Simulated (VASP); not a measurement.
Set up this calculation in VASP 6.6.1, as the native input.

```yaml
Task: band structure
Functional: PBE
Potentials_or_basis: VASP PAW PBE potentials, release 64 (Zr_sv, O_s)
Cutoff: 900 eV
k_mesh: 5 × 5 × 6
Occupations: fermi-dirac, width 0.05 eV
Spin: no spin polarisation
Further_INCAR_settings: ALGO = Normal; EDIFF = 1e-07
```

The system is ZrO2.

```
CELL_PARAMETERS angstrom
4.86771 0.00000 0.00000
0.00000 4.86771 0.00000
0.00000 0.00000 3.25880
ATOMIC_POSITIONS crystal
Zr 0.50000 0.50000 0.50000
Zr 0.00000 0.00000 0.00000
O 0.30560 0.69440 0.00000
O 0.80560 0.80560 0.50000
O 0.19440 0.19440 0.50000
O 0.69440 0.30560 0.00000
```

Measurements of this composition are mostly on another form, of space group No. 14.

One way to write it, as run:

POSCAR

```
ZrO2
1.0
    4.8677074977      0.0000000000      0.0000000000
    0.0000000000      4.8677074977      0.0000000000
    0.0000000000      0.0000000000      3.2587998175
Zr O
2 4
Direct
    0.5000000000      0.5000000000      0.5000000000
    0.0000000000      0.0000000000      0.0000000000
    0.3055973300      0.6944026700      0.0000000000
    0.8055973300      0.8055973300      0.5000000000
    0.1944026700      0.1944026700      0.5000000000
    0.6944026700      0.3055973300      0.0000000000
```

INCAR.step1

```
PREC = Accurate
ENCUT = 900
EDIFF = 1E-7
ISMEAR = -1
SIGMA = 0.05
LREAL = False
LASPH = True
NELM = 100
ALGO = Normal
ISIF = 2
LWAVE = False
LCHARG = True
LMAXMIX = 4
GGA = PE
```

KPOINTS.step1

```
Automatic mesh
0
Gamma
  5 5 6
```

INCAR.step2

```
PREC = Accurate
ENCUT = 900
EDIFF = 1E-7
ISMEAR = 0
SIGMA = 0.05
LREAL = False
LASPH = True
NELM = 100
ALGO = Normal
ISIF = 2
LWAVE = False
LCHARG = False
LMAXMIX = 4
GGA = PE
ICHARG = 11
```

KPOINTS.step2

```
path GXMGZRAZ,XR,MA
20
line-mode
reciprocal
 0.0000000000  0.0000000000  0.0000000000  G
 0.0000000000  0.5000000000  0.0000000000  X

 0.0000000000  0.5000000000  0.0000000000  X
 0.5000000000  0.5000000000  0.0000000000  M

 0.5000000000  0.5000000000  0.0000000000  M
 0.0000000000  0.0000000000  0.0000000000  G

 0.0000000000  0.0000000000  0.0000000000  G
 0.0000000000  0.0000000000  0.5000000000  Z

 0.0000000000  0.0000000000  0.5000000000  Z
 0.0000000000  0.5000000000  0.5000000000  R

 0.0000000000  0.5000000000  0.5000000000  R
 0.5000000000  0.5000000000  0.5000000000  A

 0.5000000000  0.5000000000  0.5000000000  A
 0.0000000000  0.0000000000  0.5000000000  Z

 0.0000000000  0.5000000000  0.0000000000  X
 0.0000000000  0.5000000000  0.5000000000  R

 0.5000000000  0.5000000000  0.0000000000  M
 0.5000000000  0.5000000000  0.5000000000  A
```

Potentials or basis: VASP PAW PBE potentials, release 64 (Zr_sv, O_s).

Command:

```sh
$ cat potpaw_PBE.64/Zr_sv/POTCAR potpaw_PBE.64/O_s/POTCAR > POTCAR
$ cp INCAR.step1 INCAR
$ cp KPOINTS.step1 KPOINTS
$ mpirun -np 1 vasp_std > vasp.out
$ cp INCAR.step2 INCAR
$ cp KPOINTS.step2 KPOINTS
$ mpirun -np 1 vasp_std > vasp.out
```

Results of the run:

```json
{
 "Band gap on the k mesh": "3.61 eV, direct",
 "Band gap along the path": "3.61 eV, direct"
}
```

Caveat: the log is that of the step along the path at fixed density, whose energy, stress, charges and moments have no meaning.

Run time: 7.7 min on 1 thread of Intel(R) Xeon(R) Platinum 8488C (Sapphire Rapids), on a shared host, peak memory 0.77 GiB.
